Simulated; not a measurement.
# MgO: the effect of functional

Crystal: MgO.

```
Mg O
1.0
     3.35132    0.00000    0.00000
    -1.67566    2.90232    0.00000
     0.00000    0.00000    5.04845
Mg O
2 2
Cartesian
  1.6757 0.9674 2.5351
  0.0000 1.9349 0.0109
  1.6757 0.9674 4.5559
  0.0000 1.9349 2.0317
```

Measurements of this composition are mostly on another form, of space group No. 225.

The cell isn't the ideal one: volume scaled by 1.04.

Alike in all runs:

* Program: an electronic-structure code
* Task: single point
* Potentials or basis: all-electron LAPW, scalar-relativistic
* Basis error allowed: 0.002 eV/atom
* k mesh: 9 × 9 × 6
* Occupations: fermi-dirac, width 0.05 eV
* Spin: no spin polarisation

Task: One run gave: gap on the mesh 3.92 eV; pressure -5.1 GPa; largest force 0.06 eV/Å. Which functional did it use?
A. PBEsol
B. r2SCAN
C. LDA

Result: B.

```tsv
functional	cutoff	gap on the mesh (eV)	pressure (GPa)	largest force (eV/Å)
LDA	322 eV (chosen from the basis error)	3.15	-8.2	0.07
PBEsol	323 eV (chosen from the basis error)	3.14	-4.1	0.04
r2SCAN	323 eV (chosen from the basis error)	3.92	-5.1	0.06
```

Caveats: an odd mesh through Γ misses points on the zone boundary, where band edges often lie.

Wall-clock times with 4 atoms in the input: LDA single point, 12 s; r2SCAN single point, 13 s; PBEsol single point, 15 s. They ran on 2 threads of AMD EPYC 7R43 (Zen 3). This isn't a like-for-like benchmark. The hosts were shared with other jobs. The program was a development build.
